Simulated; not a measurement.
## Al$_{2}$W: pressure against volume

Al$_{2}$W, P6_422, a = 4.865 Å, c = 6.795 Å. The structure is a COD entry; whether it is the stable form wasn't checked. The program: PBE, PAW, 420 eV, Γ-centred 9×9×6 mesh on 9 atoms, Gaussian smearing 0.10 eV; no spin polarisation. Shape and atoms are relaxed at each volume; pressure is positive in compression.

| V (Å³/atom) | P (GPa) |
| --- | --- |
| 13.620 | ? |
| 14.084 | 18.06 |
| 14.548 | 11.09 |
| 15.013 | 5.11 |
| 15.477 | -0.01 |
| 15.941 | -4.38 |
| 16.406 | -8.12 |
| 17.025 | -12.26 |

Question: Take V0 = 15.477 Å³/atom, count pressures from its P0 = -0.01 GPa, fit the third-order Birch–Murnaghan form to the other rows, and predict the missing pressure.

Answer: With the Eulerian strain f = ½[(V0/V)^(2/3) − 1] and y = (P − P0)/[3f(1 + 2f)^(5/2)], the form is the line y = B0 + 1.5 B0 (B0′ − 4) f. Rows (f, y): 0.03245, 158.6; 0.02107, 158.4; 0.01025, 158.3; -0.00975, 156.9; -0.01906, 156.3; -0.03079, 155.5. Means f = 0.0006950, y = 157.33; Σ(Δf)² = 0.003005, ΣΔfΔy = 0.1539; the slope is their ratio. y = 157.3 + 51.19 f GPa, so B0 = 157.3 GPa and B0′ = 4 + 2 × (51.19)/(3 × 157.3) = 4.22. At V = 13.620, f = 0.04447, y = 159.58 and P = 26.33 GPa. The run gave 26.20 GPa, so the fit is 0.13 GPa too high, a small miss on the scale of the series.

Spin–orbit coupling is left out, which can shift energies with elements as heavy as these.

Cost: 8 runs of about 5.7 core-minutes in all, on Intel Xeon 6975P-C (Granite Rapids) (shared hosts).